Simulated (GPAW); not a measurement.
**Cd2SeS in GPAW: the effect of target pressure**

Crystal: Cd2SeS.

```
CELL_PARAMETERS angstrom
4.29765 0.00000 0.00000
-2.14883 3.72188 0.00000
0.00000 0.00000 7.00787
ATOMIC_POSITIONS crystal
Cd 0.33333 0.66667 0.00964
Cd 0.00000 0.00000 0.49023
Se 0.33333 0.66667 0.62575
S 0.00000 0.00000 0.12238
```

The cell comes from a database or a generator and needn't be the stable form of this composition.

Alike in all runs:

| Item | Value |
| --- | --- |
| Program | GPAW 26.7.0 |
| Task | relaxation of cell and atoms |
| Functional | PBEsol |
| Potentials or basis | PAW data sets generated in the run's folder for this functional |
| Cutoff | 600 eV |
| Basis | pw |
| k mesh | 5 × 5 × 3 |
| Occupations | fermi-dirac, width 0.05 eV |
| Spin | no spin polarisation |

Each run relaxes the cell or the atoms first.

| target pressure | target pressure | relaxed volume (Å³/atom) | gap on the mesh (eV) |
| --- | --- | --- | --- |
| 0 GPa | - | 26.29 | 0.67 |
| 2 GPa | 2 GPa | 25.44 | 0.73 |
| 5 GPa | 5 GPa | 24.42 | 0.80 |
| 10 GPa | 10 GPa | 23.07 | 0.90 |
| 20 GPa | 20 GPa | ? | ? |
| 30 GPa | 30 GPa | 19.51 | 0.39 |

Problem. What does the run with target pressure 20 GPa give?

Solution. Relaxed volume 21.21 Å³/atom; gap on the mesh 1.03 eV.

Worked out: In Murnaghan's law V^(-B') rises as a straight line in P. The other rows fit best with B' = 3.0, V0 = 26.26 Å³/atom and B0 = 63 GPa, which gives 20.99 Å³/atom at 20 GPa, against the run's 21.21. A parabola through the other rows of the gap on the mesh, of slope -0.0249 eV per GPa there, gives 0.80 eV, against the run's 1.03.

Caveats: the real-space grid changes only in steps as the cell moves; the volume moved by over 15 % at a fixed basis, so the end points are rough (some runs).

Time and hardware: 6 timed runs behind this (PBEsol cell relaxation; inputs of 4 atoms) took 95 s to 4.6 min of wall time each (median 2 min), on one thread of Intel Xeon 6975P-C (Granite Rapids). The hosts were shared with other jobs.
